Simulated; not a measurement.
Crystal: CSO.

```
S O C
1.0
     3.29399    1.90179    2.02352
    -3.29399    1.90179    2.02352
     0.00000   -3.80357    2.02352
S O C
1 1 1
Direct
  0.54100 0.54100 0.54100
  0.99149 0.99149 0.99149
  0.79770 0.79770 0.79770
```

The cell comes from a database or a generator and needn't be the stable form of this composition.

Program: an electronic-structure code. Alike in all runs: no spin polarisation; cell as given.

Question: Order these runs on this cell by their band gap on the k mesh, lowest first.
A. level PBE0; potentials or basis built-in PAW; k mesh 4 × 4 × 4; cutoff (eV) 420; smearing fixed; level pbe0; run kind scf
B. level PBEsol; potentials or basis JTH PAW; k mesh 7 × 7 × 7; cutoff (eV) 1380; smearing fermi-dirac 0.05 eV; points for each segment of the path 14
C. level r2SCANh; potentials or basis built-in PAW; k mesh 4 × 4 × 4; cutoff (eV) 500; smearing gaussian 0.02 eV; driver chain
D. level r2SCAN0; potentials or basis built-in PAW; k mesh 4 × 4 × 4; cutoff (eV) 500; smearing fermi-dirac 0.05 eV
E. level r2SCAN; potentials or basis built-in PAW; k mesh 6 × 6 × 6; cutoff (eV) 500; smearing fixed; level r2scan; run kind scf

Answer: B (4.88 eV), E (5.38 eV), C (6.16 eV), A (7.05 eV), D (7.31 eV).

Caveats: forces of over 1 eV/Å show positions far from the minimum, so gaps and moduli don't describe the material at rest (some runs); the k mesh misses the band edges, so the gap on the mesh is wider than the one along the path (some runs); the density of states is complete only up to the lowest level of the last band computed (some runs).

Not every run made on this cell is shown here.

Cost: 5 timed runs behind this (inputs of 3 atoms) took 4.1 to 52 s of wall time each (median 27 s), on 2 threads of various AMD EPYC, Arm Neoverse and Intel Xeon processors, plus one NVIDIA H100 GPU for one of the runs. For example: r2SCAN band structure, 4.1 s on 2 threads; PBE0 band structure, 17 s on one NVIDIA H100 GPU, with 2 threads; PBEsol band structure, 35 s on 2 threads. This isn't a like-for-like benchmark. The hosts were shared, so the times are rough. The program was a development build.
